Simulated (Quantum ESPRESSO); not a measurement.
# TiAs (P6_3/mmc) in Quantum ESPRESSO: equation of state

Aim: energy against volume of TiAs in PBE, for its equilibrium volume and stiffness.

Everything below comes from runs of Quantum ESPRESSO 7.5. Logs are shortened: lines on timing, memory, paths and dates and some standing lists are left out, and cuts for length are marked.

### 1 The structure

The structure is hexagonal, space group P6_3/mmc (No. 194). Conventional cell: a = 3.680 Å, b = 3.680 Å, c = 6.024 Å, α = 90.00°, β = 90.00°, γ = 120.00°. Around As (site symmetry -6m2) lie 6 Ti at 2.60 Å. Ti (site symmetry -3m) is surrounded by 6 As at 2.60 Å.

The cell is a database's computed one.

### 2 Single point, PBE, 16.60 Å³/atom

Contents of pw.in:

```
&CONTROL
  calculation = 'scf'
  prefix = 'pwscf'
  outdir = './tmp'
  pseudo_dir = './pseudo'
  tprnfor = .true.
  tstress = .true.
  disk_io = 'nowf'
/
&SYSTEM
  ibrav = 0
  nat = 4
  ntyp = 2
  ecutwfc = 55
  ecutrho = 440
  nbnd = 25
  occupations = 'smearing'
  smearing = 'fd'
  degauss = 0.00367493
/
&ELECTRONS
  conv_thr = 8d-10
  electron_maxstep = 120
  mixing_beta = 0.5
/
ATOMIC_SPECIES
As    74.9216 As.pbe-n-rrkjus_psl.0.2.UPF
Ti    47.8670 ti_pbe_v1.4.uspp.F.UPF
CELL_PARAMETERS angstrom
   3.6050605546    0.0000000000    0.0000000000
  -1.8025302773    3.1220740225    0.0000000000
   0.0000000000    0.0000000000    5.9007005559
ATOMIC_POSITIONS crystal
As     0.3333333333    0.6666666667    0.2500000000
As     0.6666666667    0.3333333333    0.7500000000
Ti     0.0000000000    0.0000000000    0.0000000000
Ti     0.0000000000    0.0000000000    0.5000000000
K_POINTS automatic
8 8 5 0 0 0
```

Potentials or basis: SSSP 1.3 efficiency PBE.

Command:

```sh
> OMP_NUM_THREADS=1 pw.x -in pw.in > pw.out
```

pw.out:

```text
This program is part of the open-source Quantum ESPRESSO suite
     for quantum simulation of materials; please cite
[... 9 lines left out ...]
     --------------------
     sticks:   dense  smooth     PW     G-vecs:    dense   smooth      PW
     Sum        1405     703    199                69831    24683    3959

     Using Slab Decomposition

     bravais-lattice index     =            0
     lattice parameter (alat)  =       6.8126  a.u.
     unit-cell volume          =     448.1836 (a.u.)^3
     number of atoms/cell      =            4
     number of atomic types    =            2
     number of electrons       =        34.00
     number of Kohn-Sham states=           25
     kinetic-energy cutoff     =      55.0000  Ry
     charge density cutoff     =     440.0000  Ry
     scf convergence threshold =      8.0E-10
     mixing beta               =       0.5000
     number of iterations used =            8  plain     mixing
     Exchange-correlation=  SLA  PW   PBX  PBC
                           (   1   4   3   4   0   0   0)

     celldm(1)=   6.812577  celldm(2)=   0.000000  celldm(3)=   0.000000
     celldm(4)=   0.000000  celldm(5)=   0.000000  celldm(6)=   0.000000

     crystal axes: (cart. coord. in units of alat)
               a(1) = (   1.000000   0.000000   0.000000 )
               a(2) = (  -0.500000   0.866025   0.000000 )
               a(3) = (   0.000000   0.000000   1.636783 )

     reciprocal axes: (cart. coord. in units 2 pi/alat)
               b(1) = (  1.000000  0.577350 -0.000000 )
               b(2) = (  0.000000  1.154701  0.000000 )
               b(3) = (  0.000000 -0.000000  0.610955 )

     PseudoPot. # 1 for As read from file:
     As.pbe-n-rrkjus_psl.0.2.UPF
     Pseudo is Ultrasoft + core correction, Zval =  5.0
     Generated using "atomic" code by A. Dal Corso  v.5.0.99 svn rev. 10869
     Using radial grid of 1209 points,  4 beta functions with:
                l(1) =   0
                l(2) =   0
                l(3) =   1
                l(4) =   1
     Q(r) pseudized with 0 coefficients

     PseudoPot. # 2 for Ti read from file:
     ti_pbe_v1.4.uspp.F.UPF
     Pseudo is Ultrasoft + core correction, Zval = 12.0
     Generated by new atomic code, or converted to UPF format
     Using radial grid of  851 points,  6 beta functions with:
                l(1) =   0
                l(2) =   0
                l(3) =   1
                l(4) =   1
                l(5) =   2
                l(6) =   2
     Q(r) pseudized with  6 coefficients,  rinner =    1.000   1.000   1.000
                                                       1.000   1.000

     atomic species   valence    mass     pseudopotential
     As                5.00    74.92160     As( 1.00)
     Ti               12.00    47.86700     Ti( 1.00)

     24 Sym. Ops., with inversion, found (12 have fractional translation)

   Cartesian axes

     site n.     atom                  positions (alat units)
         1        As     tau(   1) = (  -0.0000000   0.5773503   0.4091957  )
         2        As     tau(   2) = (   0.5000000   0.2886751   1.2275870  )
         3        Ti     tau(   3) = (   0.0000000   0.0000000   0.0000000  )
         4        Ti     tau(   4) = (   0.0000000   0.0000000   0.8183913  )

     number of k points=    30  Fermi-Dirac smearing, width (Ry)=  0.0037
                       cart. coord. in units 2pi/alat
        k(    1) = (   0.0000000   0.0000000   0.0000000), wk =   0.0062500
        k(    2) = (   0.0000000   0.0000000   0.1221909), wk =   0.0125000
        k(    3) = (   0.0000000   0.0000000   0.2443819), wk =   0.0125000
        k(    4) = (   0.0000000   0.1443376   0.0000000), wk =   0.0375000
        k(    5) = (   0.0000000   0.1443376   0.1221909), wk =   0.0750000
        k(    6) = (   0.0000000   0.1443376   0.2443819), wk =   0.0750000
[... 22 lines left out ...]
        k(   29) = (   0.2500000   0.5773503   0.1221909), wk =   0.0750000
        k(   30) = (   0.2500000   0.5773503   0.2443819), wk =   0.0750000

     Dense  grid:    69831 G-vectors     FFT dimensions: (  45,  45,  80)

     Smooth grid:    24683 G-vectors     FFT dimensions: (  36,  36,  54)

     Initial potential from superposition of free atoms

     starting charge      31.9994, renormalised to      34.0000

     negative rho (up, down):  2.098E-03 0.000E+00
     Starting wfcs are   28 randomized atomic wfcs

     Self-consistent Calculation

     iteration #  1     ecut=    55.00 Ry     beta= 0.50
     Davidson diagonalization with overlap
     ethr =  1.00E-02,  avg # of iterations =  3.2

     negative rho (up, down):  2.591E-03 0.000E+00

     total energy              =    -274.89689764 Ry
     estimated scf accuracy    <       0.68197279 Ry

     iteration #  2     ecut=    55.00 Ry     beta= 0.50
     Davidson diagonalization with overlap
     ethr =  2.01E-03,  avg # of iterations =  4.0

     negative rho (up, down):  1.325E-03 0.000E+00

     total energy              =    -275.01357430 Ry
     estimated scf accuracy    <       0.73659294 Ry

     iteration #  3     ecut=    55.00 Ry     beta= 0.50
     Davidson diagonalization with overlap
     ethr =  2.01E-03,  avg # of iterations =  3.1

     negative rho (up, down):  1.027E-03 0.000E+00

     total energy              =    -275.15460743 Ry
     estimated scf accuracy    <       0.01091567 Ry

     iteration #  4     ecut=    55.00 Ry     beta= 0.50
     Davidson diagonalization with overlap
     ethr =  3.21E-05,  avg # of iterations =  3.4
[... 28 lines left out ...]
     negative rho (up, down):  9.724E-04 0.000E+00

     total energy              =    -275.15832310 Ry
     estimated scf accuracy    <       0.00000101 Ry

     iteration #  8     ecut=    55.00 Ry     beta= 0.50
     Davidson diagonalization with overlap
     ethr =  2.96E-09,  avg # of iterations =  3.7

     negative rho (up, down):  9.724E-04 0.000E+00

     total energy              =    -275.15832340 Ry
     estimated scf accuracy    <          6.6E-09 Ry

     iteration #  9     ecut=    55.00 Ry     beta= 0.50
     Davidson diagonalization with overlap
     ethr =  1.93E-11,  avg # of iterations =  3.6

     negative rho (up, down):  9.725E-04 0.000E+00

     End of self-consistent calculation

          k = 0.0000 0.0000 0.0000 (  3039 PWs)   bands (ev):

   -44.8552 -44.8186 -21.1999 -21.1822 -21.1822 -21.1432 -21.1432 -20.8509
    -0.7881   1.5412   6.0945   9.3241   9.3241  10.8625  12.0967  12.0967
    12.2656  12.2656  13.2738  13.3243  13.3243  14.0345  14.0345  15.7420
    16.7626

          k = 0.0000 0.0000 0.1222 (  3056 PWs)   bands (ev):

   -44.8517 -44.8221 -21.1785 -21.1785 -21.1673 -21.1469 -21.1469 -20.8850
    -0.6344   1.1833   6.6673   9.4760   9.4760  10.6053  11.5628  11.5628
    12.2146  12.2146  13.0033  13.4060  13.4060  14.5948  14.5948  15.0289
    17.8101

          k = 0.0000 0.0000 0.2444 (  3056 PWs)   bands (ev):

   -44.8426 -44.8313 -21.1688 -21.1688 -21.1567 -21.1567 -21.0813 -20.9734
    -0.1925   0.4699   7.9927   9.5152   9.9239   9.9239  10.6421  10.6421
    12.5455  12.5455  13.0080  13.0080  13.1611  13.9778  15.8276  15.8276
    16.9989

          k = 0.0000 0.1443 0.0000 (  3082 PWs)   bands (ev):

   -44.8542 -44.8177 -21.1967 -21.1949 -21.1852 -21.1537 -21.1456 -20.8495
    -0.5779   1.5585   6.3516   9.1073   9.3735  10.6177  11.3413  11.3479
    11.5636  12.4267  13.3592  13.5584  13.8167  14.0119  14.7554  15.6952
    16.5475

          k = 0.0000 0.1443 0.1222 (  3064 PWs)   bands (ev):
[... 34 lines left out ...]
          k = 0.0000 0.4330 0.0000 (  3106 PWs)   bands (ev):

   -44.8496 -44.8135 -21.2564 -21.2041 -21.1993 -21.1802 -21.1572 -20.8431
     0.7867   1.6010   7.0775   8.0257   8.6542   9.3504   9.5766  10.8192
    10.8797  13.1359  13.3271  13.7529  13.7788  13.9855  14.9047  15.4164
    16.9300

          k = 0.0000 0.4330 0.1222 (  3090 PWs)   bands (ev):

   -44.8462 -44.8170 -21.2514 -21.2092 -21.1953 -21.1612 -21.1487 -20.8759
     0.8635   1.5237   7.0160   7.7029   9.0400   9.4636   9.7051  10.6818
    11.0554  12.8473  13.2714  13.6592  13.9226  14.4071  14.6835  15.6305
    16.8139

          k = 0.0000 0.4330 0.2444 (  3091 PWs)   bands (ev):

   -44.8372 -44.8260 -21.2384 -21.2223 -21.1848 -21.1718 -21.0655 -20.9613
     1.0663   1.3194   7.0269   7.2748   9.5762   9.7825   9.8381  10.2372
    11.6061  12.2789  13.3268  13.4925  14.0876  14.3385  15.2222  15.9285
    16.2059

          k = 0.0000-0.5774 0.0000 (  3110 PWs)   bands (ev):

   -44.8487 -44.8126 -21.2690 -21.2145 -21.2023 -21.1769 -21.1596 -20.8417
     1.3167   1.4869   6.3868   8.5377   8.6444   9.2104   9.2778  10.6688
    10.9283  12.9830  13.4999  13.5535  13.8140  14.0648  14.5281  15.6651
    16.9604

          k = 0.0000-0.5774 0.1222 (  3088 PWs)   bands (ev):

   -44.8452 -44.8161 -21.2638 -21.2197 -21.1982 -21.1637 -21.1455 -20.8744
     1.3444   1.4817   6.4220   7.7081   9.3091   9.3843   9.3910  10.6829
    10.9389  12.8361  13.5849  13.7023  13.8624  14.1749  14.4235  15.8406
    16.6069

          k = 0.0000-0.5774 0.2444 (  3094 PWs)   bands (ev):

   -44.8362 -44.8251 -21.2502 -21.2334 -21.1876 -21.1744 -21.0628 -20.9593
     1.4053   1.4574   6.5920   7.0093   9.5585   9.7097   9.7132  10.1862
    11.6058  12.3527  13.6664  13.7542  13.9940  14.1895  14.8614  15.9345
    16.3461

          k = 0.1250 0.2165 0.0000 (  3100 PWs)   bands (ev):

   -44.8526 -44.8162 -21.2154 -21.1925 -21.1900 -21.1704 -21.1509 -20.8472
    -0.1799   1.5868   6.8399   8.7772   9.2811   9.7774  10.5500  10.6311
    11.3594  12.7369  13.4639  13.5722  13.9517  14.0764  15.5748  15.7929
    16.4832

          k = 0.1250 0.2165 0.1222 (  3081 PWs)   bands (ev):

   -44.8491 -44.8197 -21.2111 -21.1878 -21.1751 -21.1583 -21.1548 -20.8808
    -0.0503   1.3544   7.1242   9.0037   9.2125   9.6352  10.3585  10.5578
    11.7904  12.5325  13.1182  13.4272  13.9607  14.8054  15.2658  15.2792
    16.3281

          k = 0.1250 0.2165 0.2444 (  3071 PWs)   bands (ev):

   -44.8401 -44.8288 -21.2000 -21.1861 -21.1776 -21.1650 -21.0738 -20.9677
     0.3152   0.8384   7.7804   8.5582   9.5777   9.8133  10.1959  10.2895
    12.3250  12.3660  12.6965  12.9675  14.3739  14.5289  14.9958  15.5863
    16.0785

          k = 0.1250 0.3608 0.0000 (  3094 PWs)   bands (ev):

   -44.8503 -44.8141 -21.2429 -21.2020 -21.1930 -21.1826 -21.1593 -20.8440
     0.5129   1.6179   7.6944   7.8761   8.5151   9.3375   9.7845  10.1159
    11.5579  13.2421  13.2936  13.7591  13.8843  13.8974  15.1960  15.5429
    16.6740
[... 57 lines left out ...]
          k = 0.2500 0.5774 0.0000 (  3086 PWs)   bands (ev):

   -44.8480 -44.8120 -21.2529 -21.2294 -21.2013 -21.1819 -21.1746 -20.8408
     1.5598   1.5604   6.9765   7.8066   8.0975   9.0194   9.0866   9.9774
    12.4969  13.2803  13.3687  13.4926  13.5756  14.2264  14.5415  15.7683
    15.9480

          k = 0.2500 0.5774 0.1222 (  3093 PWs)   bands (ev):

   -44.8446 -44.8154 -21.2480 -21.2249 -21.2062 -21.1864 -21.1433 -20.8733
     1.5658   1.5660   7.0490   7.6353   8.1066   9.1678   9.2694   9.7281
    12.5134  12.9459  13.2096  13.6478  13.9886  14.1012  14.4393  15.3491
    16.2812

          k = 0.2500 0.5774 0.2444 (  3092 PWs)   bands (ev):

   -44.8356 -44.8245 -21.2352 -21.2194 -21.2128 -21.1983 -21.0609 -20.9578
     1.5753   1.5754   7.1798   7.3623   8.3884   8.9744   9.5251   9.5394
    12.4735  12.6043  13.3242  13.7263  13.9432  14.2128  14.4534  14.9072
    17.0873

     the Fermi energy is    12.3445 ev

!    total energy              =    -275.15832341 Ry
     estimated scf accuracy    <          4.7E-10 Ry
     smearing contrib. (-TS)   =      -0.00248985 Ry
     internal energy E=F+TS    =    -275.15583355 Ry

     The total energy is F=E-TS. E is the sum of the following terms:
     one-electron contribution =     -95.66270941 Ry
     hartree contribution      =      61.37037594 Ry
     xc contribution           =     -54.94507372 Ry
     ewald contribution        =    -185.91842637 Ry

     convergence has been achieved in   9 iterations

     negative rho (up, down):  9.725E-04 0.000E+00

     Forces acting on atoms (cartesian axes, Ry/au):

     atom    1 type  1   force =     0.00000000   -0.00000000    0.00000000
     atom    2 type  1   force =     0.00000000    0.00000000    0.00000000
     atom    3 type  2   force =    -0.00000000   -0.00000000    0.00000000
     atom    4 type  2   force =     0.00000000    0.00000000    0.00000000

     Total force =     0.000000     Total SCF correction =     0.000000

     Computing stress (Cartesian axis) and pressure

     negative rho (up, down):  9.725E-04 0.000E+00
          total   stress  (Ry/bohr**3)                   (kbar)     P=      100.18
   0.00059970   0.00000000   0.00000000           88.22        0.00        0.00
   0.00000000   0.00059970   0.00000000            0.00       88.22        0.00
   0.00000000   0.00000000   0.00084360            0.00        0.00      124.10

=------------------------------------------------------------------------------=
   JOB DONE.
=------------------------------------------------------------------------------=
```

Run time: 49 s. Hardware: 1 thread of Arm Neoverse V1, shared host; peak memory 0.31 GiB.

Results:

```yaml
Free_energy: -3743.7197 eV
Pressure: 10.0 GPa
Band_gap_on_the_k_mesh: none (metal or under the smearing width)
```

[end of part 1 of 2]
